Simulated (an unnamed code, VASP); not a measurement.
# One calculation of CuAu3, two programs

INCAR

```
SYSTEM = CuAu3
PREC     = Accurate       ! precision mode
ENCUT    = 520            ! plane-wave cutoff, eV
EDIFF    = 1E-6           ! SCF threshold, eV
ISMEAR   = 0              ! smearing method
SIGMA    = 0.3            ! smearing width, eV
LREAL    = .False.        ! projectors in reciprocal space
LASPH    = .True.         ! aspherical terms in the spheres
NELM     = 80             ! most SCF steps
ALGO     = Fast           ! electronic algorithm
ISIF     = 2              ! what is computed and relaxed
LWAVE    = .False.        ! write WAVECAR
LCHARG   = .True.         ! write CHGCAR
GGA      = PE             ! functional
LELF     = .True.         ! ELF
LVHAR    = .True.       
NBANDS   = 30             ! bands
```

Contents of KPOINTS:

```
Automatic mesh
0
Gamma
  5 5 5
  0 0 0
```

POSCAR

```
CuAu3
1.0
    3.9800000000      0.0000000000      0.0000000000
    0.0000000000      3.9800000000      0.0000000000
    0.0000000000      0.0000000000      3.9800000000
Cu Au
1 3
Direct
    0.0000000000      0.0000000000      0.0000000000
    0.0000000000      0.5000000000      0.5000000000
    0.5000000000      0.0000000000      0.5000000000
    0.5000000000      0.5000000000      0.0000000000
```

Input for the unnamed code:

```yaml
crystal:
  lattice:
    - [3.98, 0.0, 0.0]
    - [0.0, 3.98, 0.0]
    - [0.0, 0.0, 3.98]
  atoms:
    - { symbol: Cu, position: [0.0, 0.0, 0.0] }
    - { symbol: Au, position: [0.0, 0.5, 0.5] }
    - { symbol: Au, position: [0.5, 0.0, 0.5] }
    - { symbol: Au, position: [0.5, 0.5, 0.0] }
basis:
  ecutwfc: 470.0
kpoints:
  mp_grid:
    grid: [5, 5, 5]
hamiltonian:
  xc: pbe
scf:
  occupations:
    method: gaussian
    width: 0.3
output:
  stress: true
```

Alike in both runs: task single point; functional PBE; k mesh 5 × 5 × 5; occupations gaussian, width 0.3 eV; no spin polarisation.

|  | VASP | unnamed code |
| --- | --- | --- |
| version | VASP 6.6.1 | unnamed code |
| potentials or method | VASP PAW PBE potentials, release 64 (Cu, Au) | plane waves, PAW |
| plane-wave cutoff (eV) | 520 | 470 |
| valence electrons in the cell | 44 | 76 |

|  | VASP | unnamed code | unnamed code less VASP |
| --- | --- | --- | --- |
| pressure (GPa) | 8.1 | 8.4 | +0.27 |

The two sets of potentials don't hold the same shells in valence.

The runs have no spin-orbit coupling, so splittings on Au are missing.
